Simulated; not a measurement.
The system is CaO.

```
Ca O
1.0
     0.00000    2.40356    2.40356
     2.40356    0.00000    2.40356
     2.40356    2.40356    0.00000
Ca O
1 1
Direct
  0.00000 0.00000 0.00000
  0.50000 0.50000 0.50000
```

The cell is a database's computed one.

Base run:

```yaml
Program: an electronic-structure code
Functional: PBE
Potentials_or_basis: all-electron LAPW, scalar-relativistic
Cutoff: 246 eV (chosen from the basis error)
Basis_error_allowed: 0.001 eV/atom
k_mesh: 10 × 10 × 10
Occupations: gaussian, width 0.015 eV
Spin: no spin polarisation
```

Its results: band gap on the k mesh 3.65 eV, indirect (least direct gap 4.03 eV); pressure 1.6 GPa.

Q: The run is repeated on the same cell with these changes: functional from PBE to r2SCAN; occupations from gaussian, width 0.015 eV to fermi-dirac, width 0.05 eV. What comes out?

A: Band gap on the k mesh 4.20 eV, indirect (least direct gap 4.58 eV); pressure -0.9 GPa.

Wall time of the runs with 2 atoms in the input: PBE single point, 5.3 s on one thread of Arm Neoverse V2; r2SCAN band structure, 10 s on one thread of Arm Neoverse V1. The times give a sense of scale, and aren't a controlled comparison. The hosts were shared, and the program was a development build.
